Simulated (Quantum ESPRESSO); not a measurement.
Crystal: KNbO3.

```
CELL_PARAMETERS angstrom
3.99600 0.00000 0.00000
0.00000 3.99600 0.00000
0.00000 0.00000 4.06300
ATOMIC_POSITIONS crystal
Nb 0.50000 0.50000 0.50000
K 0.00000 0.00000 0.01800
O 0.00000 0.50000 0.54000
O 0.50000 0.00000 0.54000
O 0.50000 0.50000 0.04400
```

Measurements of this composition are mostly on another form, of space group No. 38.

| Item | Value |
| --- | --- |
| Program | Quantum ESPRESSO 7.5 |
| Task | phonons |
| Functional | PBE |
| Potentials or basis | PseudoDojo 0.4.1 SR PBE standard |
| Cutoff | 1143 eV |
| Density cutoff | 4572 eV |
| k mesh | 4 × 4 × 4, shifted |
| Occupations | fermi-dirac, width 0.05 eV |
| Spin | no spin polarisation |
| Mixing beta | 0.5 |
| Most SCF iterations | 120 |
| SCF threshold | 1e-09 Ry |

The cell and the atoms were relaxed first, to 13.34 Å³/atom (a = 4.000 Å, b = 4.000 Å, c = 4.170 Å, α = 90.00°, β = 90.00°, γ = 90.00°), and the response was taken there.

The first run showed a gap, so the response started from a second, tighter run with fixed occupations.

Task: Which optical modes does the crystal have at the zone centre, and which show in infrared and Raman spectra?

Result: The optical modes are 4E + 3A1 + B1. Infrared active: 4E + 3A1. Raman active: 4E + 3A1 + B1.

Optical modes at Γ, degenerate ones joined, polar ones without the macroscopic field:
| cm⁻¹ | components | symmetry | active in | IR intensity, summed ((D/Å)²/amu) |
| --- | --- | --- | --- | --- |
| 110i | 2 | E | IR and Raman | 152.87 |
| 170 | 1 | A1 | IR and Raman | 1.47 |
| 175 | 2 | E | IR and Raman | 4.77 |
| 254 | 1 | B1 | Raman | 0.00 |
| 272 | 2 | E | IR and Raman | 2.21 |
| 315 | 1 | A1 | IR and Raman | 17.17 |
| 473 | 2 | E | IR and Raman | 36.26 |
| 610 | 1 | A1 | IR and Raman | 28.13 |

Caveat: some modes are imaginary.

Time and hardware: the PBE phonon run behind this took 14 min of wall time on one thread of Arm Neoverse V2. The host was shared with other jobs.
